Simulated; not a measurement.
Crystal: LuAs.

```
Lu As
1.0
     0.00000    2.83819    2.83819
     2.83819    0.00000    2.83819
     2.83819    2.83819    0.00000
Lu As
1 1
Direct
  0.50000 0.50000 0.50000
  0.00000 0.00000 0.00000
```

The cell is a database's computed one.

Base run:

| Property | Result |
| --- | --- |
| Program | unnamed code |
| Functional | BLYP |
| Potentials or basis | built-in PAW |
| Cutoff | 420 eV (not typed: the program's choice for these potentials) |
| k mesh | 8 × 8 × 8 |
| Occupations | fermi-dirac, width 0.05 eV |
| Spin | no spin polarisation |

Its results: band gap on the k mesh none (metal or under the smearing width); pressure 4.7 GPa.

Question: After a change of settings the same cell gave: band gap on the k mesh none (metal or under the smearing width); pressure 0.9 GPa. Which change was it?
A. functional from BLYP to PBE; occupations from fermi-dirac, width 0.05 eV to gaussian, width 0.012 eV
B. functional from BLYP to revPBE
C. functional from BLYP to RPBE
D. functional from BLYP to PBEsol

Answer: A.

Caveats: spin-orbit coupling is left out, which moves the levels of the heavy elements (some runs); the PAW data sets come from PBE, with cores solved anew for the run's functional, which leaves a small shift of forces and pressure (some runs).

Time and hardware: 6 timed runs behind this (inputs of 2 atoms) took 1.2 to 7.5 s of wall time each (median 3 s), on 2 threads of Arm Neoverse V1. Among them: PBE single point, 1.2 s; PBEsol band structure, 2.9 s; RPBE band structure, 3 s; BLYP band structure, 3 s. The times give a sense of scale, and aren't a controlled comparison. The hosts were shared, so the times are rough. The program was a development build.
